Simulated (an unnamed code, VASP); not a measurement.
H4C: VASP beside the unnamed code

```xyz
5
Lattice="-2.4789 2.4789 2.4789 2.4789 -2.4789 2.4789 2.4789 2.4789 -2.4789" Properties=species:S:1:pos:R:3 pbc="T T T"
H     1.8501    1.8501   -1.8501
H    -1.8501    1.8501    1.8501
H     1.8501   -1.8501    1.8501
H     0.6289    0.6289    0.6289
C    -0.4243   -0.4243    0.0000
```

Alike in both runs: task single point; functional LDA; k mesh 6 × 6 × 6; occupations gaussian, width 0.05 eV; no spin polarisation.

|  | VASP | unnamed code |
| --- | --- | --- |
| version | VASP 6.6.1 | unnamed code |
| potentials or method | VASP PAW LDA potentials, release 64 (H, C) | scalar-relativistic, plane waves, PAW |
| plane-wave cutoff (eV) | 520 | 420 |
| valence electrons in the cell | 8 | 8 |

|  | VASP | unnamed code | unnamed code less VASP |
| --- | --- | --- | --- |
| gap on the k mesh at the Fermi level (eV) | 3.01 | 3.01 | +0.004 |
| least direct gap on the mesh (eV) | 3.01 | 3.01 | +0.004 |
| pressure (GPa) | 18.3 | 17.6 | -0.70 |
| largest component of the traceless stress (GPa) | 48.17 | 46.96 | -1.212 |
| rms of the force components (eV/Å) | 19.728 | 19.247 | -0.4814 |

Atom by atom the forces differ by 0.487 eV/Å (rms over components).

Caveats: so large a pressure means that the cell lies far from this level's equilibrium, or that cutoff or potentials fall short (VASP); forces of over 1 eV/Å show positions far from the minimum, so gaps and moduli don't describe the material at rest. A k mesh can miss the band edges.

How long it took:

- unnamed code: 1.9 s of wall time on 1 thread (processor not recorded), started by `dft run input.yaml --threads 1 --pin off --max-ram 1228MiB --backend cpu --events-out ev --progress --plain --runs-dir out`.

Each run was timed once on a shared host, so it is rough. A run may also have computed things that aren't shown. The unnamed code was a development build.
